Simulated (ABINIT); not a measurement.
A run of ABINIT 10.8.3 (patched build):

run.abi

```
pp_dirpath "./"
pseudos "52_Te_16_2.3_2.3_pbe_n_v1.0.psp8, 12_Mg_10_1.9_2.0_pbe_v1.0.psp8"

acell 3*1.0 Angstrom
rprim
     0.0000000000     2.9723952200     2.9723952200
     2.9723952200     0.0000000000     2.9723952200
     2.9723952200     2.9723952200     0.0000000000
ntypat 2
znucl 52 12
natom 2
typat 1 2
xred
     0.5000000000     0.5000000000     0.5000000000
     0.0000000000     0.0000000000     0.0000000000

ecut 707.496042 eV

kptopt 1
ngkpt 6 6 6
nshiftk 1
shiftk 0.0 0.0 0.0

ixc 11

nband 17
occopt 3
tsmear 0.00183747

nstep 100
tolvrs 1.0e-10

iomode 3
prtwf 0
prtden 0
prteig 0
prtebands 0
enunit 1
```

Potentials or basis: SPMS NC PBE v1.0.

Command:

```bash
$ abinit run.abi > log 2>&1
```

Hardware: 1 thread of Arm Neoverse V1 (shared host).

**Question.** How long does it take, and how much memory?

**Answer.** Run time: 18 s on 1 thread of Arm Neoverse V1, on a shared host, peak memory 0.08 GiB. Counts: scf iterations 9, mpi ranks 1, k points 16, bands 17, plane waves 2259.
